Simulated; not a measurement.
**Polymorphs and borrowed structures of K2PtH6**

K2PtH6 was placed in 5 structures, taken from a database of computed structures, borrowed from other compounds or built from prototypes, and relaxed with PBEsol and then r2SCAN+rVV10 in a PAW code, symmetry kept. Energies are static, from a final single point; gaps are the least over its mesh and special points. Computed values for non-magnetic cells; some structures come from databases, others from prototypes and may be hypothetical.

```json
{"start": "Ti2Si6Mo type (No. 21)", "ends in": "Cmmm", "volume (Å³/atom)": "16.68", "energy, r2SCAN+rVV10 (meV/atom)": "241", "gap, r2SCAN+rVV10 (eV)": "2.35", "shaken (PBEsol)": "not tested"}
{"start": "In2Ni6C type (No. 123)", "ends in": "P4/mmm", "volume (Å³/atom)": "12.54", "energy, r2SCAN+rVV10 (meV/atom)": "449", "gap, r2SCAN+rVV10 (eV)": "metal", "shaken (PBEsol)": "not tested"}
{"start": "Ce2Ge6Pd type (No. 38)", "ends in": "Amm2", "volume (Å³/atom)": "13.44", "energy, r2SCAN+rVV10 (meV/atom)": "453", "gap, r2SCAN+rVV10 (eV)": "1.64", "shaken (PBEsol)": "not tested"}
{"start": "database cell Fm-3m (9 atoms)", "ends in": "Fm-3m", "volume (Å³/atom)": "14.39", "energy, r2SCAN+rVV10 (meV/atom)": "0", "gap, r2SCAN+rVV10 (eV)": "4.25", "shaken (PBEsol)": "not tested"}
{"start": "Yb2Ge6Pd type (No. 38)", "ends in": "Amm2", "volume (Å³/atom)": "13.44", "energy, r2SCAN+rVV10 (meV/atom)": "453", "gap, r2SCAN+rVV10 (eV)": "1.64", "shaken (PBEsol)": "not tested"}
```
Energies count from the lowest cell; the last column tells what a randomly displaced small cell does when relaxed without symmetry, which tests only the distortions that fit it.

Of the symmetric cells the lowest is the one started from database cell Fm-3m (9 atoms), which ends in Fm-3m (No. 225), 241 meV an atom below the next (Ti2Si6Mo type (No. 21)). Other structures, not tried here, could lie lower.

The start from Yb2Ge6Pd type (No. 38) relaxes into the same structure as Ce2Ge6Pd type (No. 38).

The cells in order of energy (the first three):
- database cell Fm-3m (9 atoms): Fm-3m, 14.39 Å³ an atom. Around K lie 12 H at 2.86 Å; around H lie 1 Pt at 1.64 Å and 4 K at 2.86 Å; around Pt lie 6 H at 1.64 Å.
- Ti2Si6Mo type (No. 21): Cmmm, 16.68 Å³ an atom. K has 4 H at 2.53 Å; H has 1 H at 0.75 Å; H has 1 Pt at 1.63 Å and 2 K at 2.53 Å; Pt has 4 H at 1.63 Å.
- In2Ni6C type (No. 123): P4/mmm, 12.54 Å³ an atom. K is surrounded by 8 H at 2.62–2.67 Å; H is surrounded by 1 Pt at 1.64 Å and 4 K at 2.67 Å; H is surrounded by 2 Pt at 1.76 Å; H is surrounded by 4 K at 2.62 Å; Pt is surrounded by 6 H at 1.64–1.76 Å.

The lowest symmetric cell:
```xyz
9
Lattice="0.0000 4.0161 4.0161 4.0161 0.0000 4.0161 4.0161 4.0161 0.0000" Properties=species:S:1:pos:R:3 pbc="T T T"
K     6.0241    6.0241    6.0241
K     2.0080    2.0080    2.0080
H     4.0161    4.0161    6.3910
H     4.0161    1.6412    4.0161
H     1.6412    4.0161    4.0161
H     4.0161    4.0161    1.6412
H     4.0161    6.3910    4.0161
H     6.3910    4.0161    4.0161
Pt    0.0000    0.0000    0.0000
```

No spin-orbit coupling is included; it can move band edges with weight on the heavy atoms by tenths of an eV.

Wall times with 9 atoms in the input: r2SCAN+rVV10 single point (5 runs), 6.9 to 32 s each; r2SCAN+rVV10 relaxation (5 runs), 17 s to 3.8 min each; PBEsol relaxation (5 runs), 3.3 s to 3 min each. They ran on 4 threads of Arm Neoverse V1 or Arm Neoverse V2. Launch command: `dft run input.yaml --threads 4 --pin off --max-ram 4608MiB --backend cpu --events-out ev --progress --plain --runs-dir out`. The times give a sense of scale, and aren't a controlled comparison. The hosts were shared, and the program was a development build.
